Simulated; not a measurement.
Solid Sb4Cl16F4: from lattice energy to sublimation

Theory: DFT PBE+D3(BJ), scalar-relativistic, plane waves, PAW.

Plane waves to 420 eV, a k mesh through Γ of 4×4×4 on the computed 24-atom cell and Gaussian smearing (0.02 eV); no spin polarisation.

Relaxed primitive cell: a = 9.98 Å, b = 9.98 Å, c = 9.98 Å, α = 98.93°, β = 98.93°, γ = 133.59°.

The relaxed cell holds 1 Sb4Cl16F4 at 661.1 Å³ each. Per molecule the crystal lies 1.5400 eV below the molecule frozen in its crystal shape, and that shape lies 0.0809 eV above the relaxed free molecule.

Task: Put the lattice energy together, estimate the enthalpy of sublimation and the cohesive energy density, and say what binds the crystal.

Result: E_latt = −1.5400 + 0.0809 = -1.4591 eV = -140.8 kJ/mol: the molecule pays 5.3 % of its binding as strain. For rigid molecules with classical lattice modes the gas has 3 RT of translation and rotation plus RT of pV, the crystal 6 RT in its lattice modes, so ΔH_sub ≈ −E_latt − 2RT = 140.8 − 5.0 = 135.8 kJ/mol at 298 K (a solid that melts lower is measured colder, with a smaller RT term). The cohesive energy density is −E_latt per molar volume, 140.8 kJ/mol / 398.1 cm³/mol = 354 MPa, and its root, 19 MPa^½, is the solid's counterpart of a solubility parameter (the liquid's is smaller). The D3 term adds -1.733 eV between molecules, 113 % of the binding at this geometry: the functional alone binds little or not at all here. The share depends on the functional that the correction is paired with. The Kohn–Sham gap is 1.91 eV in the free molecule, 1.86 eV in the molecule frozen in its crystal shape and 1.33 eV on the crystal's mesh. From the frozen molecule to the crystal it shows a narrowing, by band width and the neighbours' field; the polarisation that lowers true ionisation gaps in solids isn't in these levels.

Quantum lattice modes, thermal expansion and changes of the internal vibrations are left out, each worth up to a few kJ/mol.

Spin-orbit coupling is left out.

Cost: 3 runs of about 46 core-minutes in all, on Arm Neoverse V1 (shared hosts).